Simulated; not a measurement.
Free-standing chains of the atoms of CoN, named by their start (strip: triangular double chain, ladder: square double chain); atoms and period are relaxed, and energies count from relaxed bulk CoN (F-43m, 9.58 Å³/atom, gap on the mesh 0.00 eV).

Theory: DFT PBE, scalar-relativistic, plane waves, PAW.

Cutoff 420 eV; k points 1×1×19 on the computed 2-atom cell (Γ-centred); Gaussian smearing, width 0.05 eV; collinear spin from starting moments 1.5 0.5 μB.

Start (dimerised chain):

```
Co N
1.0
     9.00000    0.00000    0.00000
     0.00000    9.30000    0.00000
     0.00000    0.00000    3.31098
Co N
1 1
Direct
  0.50000 0.50000 0.00000
  0.50000 0.50000 0.46500
```

Task: Relax it.

Result: The free energy falls by 206 meV/atom.

* excess energy (eV per host atom): 1.502
* period (Å): 3.393
* gap on the mesh (eV): 0
* highest filled level or Fermi level under vacuum (eV): 5.23
* size of the moment (μB per cell): 1.89

Relaxed structure:
```
Co N
1.0
     9.00000    0.00000    0.00000
     0.00000    9.30000    0.00000
     0.00000    0.00000    3.39255
Co N
1 1
Cartesian
  4.5000 4.6500 -0.0594
  4.5000 4.6500 1.6369
```

The cell holds one magnetic atom, so it can only be ferromagnetic; an antiferromagnetic order may lie lower.

Each run keeps its start's symmetry and one magnetic start, so lower states can exist.

It took 42 s on 2 threads of Intel(R) Xeon(R) 6975P-C (Granite Rapids), with other jobs on the host, peak memory 0.57 GiB.